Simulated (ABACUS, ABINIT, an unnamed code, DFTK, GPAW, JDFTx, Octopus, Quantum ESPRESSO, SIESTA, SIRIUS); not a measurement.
**One calculation of CSO, 10 ways**

```
CELL_PARAMETERS angstrom
3.29399 1.90179 2.02352
-3.29399 1.90179 2.02352
0.00000 -3.80357 2.02352
ATOMIC_POSITIONS crystal
S 0.54100 0.54100 0.54100
O 0.99149 0.99149 0.99149
C 0.79770 0.79770 0.79770
```

The cell comes from a database or a generator and needn't be the stable form of this composition.

Alike in all runs: task single point; functional PBEsol; k mesh 7 × 7 × 7; occupations fermi-dirac, width 0.05 eV; no spin polarisation; no spin-orbit coupling. Pressure is positive in compression and, in plane waves, holds the error of the finite cutoff.

| program and potentials | plane-wave cutoff (eV) | notes | pressure (GPa) | largest force (eV/Å) |
| --- | --- | --- | --- | --- |
| GPAW, PAW data sets generated for this functional | 800 | - | -0.55 | 0.865 |
| ABACUS, PseudoDojo NC SR 0.4.1 PBEsol standard, plane waves | 1143 | - | -0.73 | 1.051 |
| SIRIUS, PseudoDojo 0.4.1 PBEsol standard (scalar relativistic) | 1152 | - | -0.73 | 1.052 |
| Quantum ESPRESSO, GBRV 1.5 PBEsol | 612 | - | ? | ? |
| ABINIT, PseudoDojo NC SR PBEsol v0.4.1 standard | 1143 | - | -0.73 | 1.051 |
| Octopus, pseudodojo_pbesol (PseudoDojo 0.4, PBEsol) | - | - | - | 1.058 |
| SIESTA, files PseudoDojo sr-pbesol-0.4.1-standard, DZP (energy shift 0.003 Ry) | - | atomic basis | 2.07 | 1.590 |
| DFTK, PseudoDojo SR PBEsol 0.4.1 standard (PBEsol) | 1143 | - | -0.73 | 1.052 |
| JDFTx, PseudoDojo-SR-PBEsol-0.4.1-standard with smoothed tails | 1143 | - | -0.73 | 1.052 |
| unnamed code, all-electron LAPW, scalar-relativistic | - | - | -0.67 | 0.989 |

Question: Estimate from the other rows what the run with Quantum ESPRESSO, GBRV 1.5 PBEsol gave.

Answer: Pressure -0.51 GPa; largest force 0.640 eV/Å. The other rows, which needn't bracket it: pressure -0.73 to 2.07; largest force 0.865 to 1.590.

Cost (inputs of 3 atoms): PBEsol single point in Quantum ESPRESSO, 19 s on 2 MPI ranks. The hosts were shared, so the times are rough. The unnamed code was a development build. Quantum ESPRESSO was version 7.5.
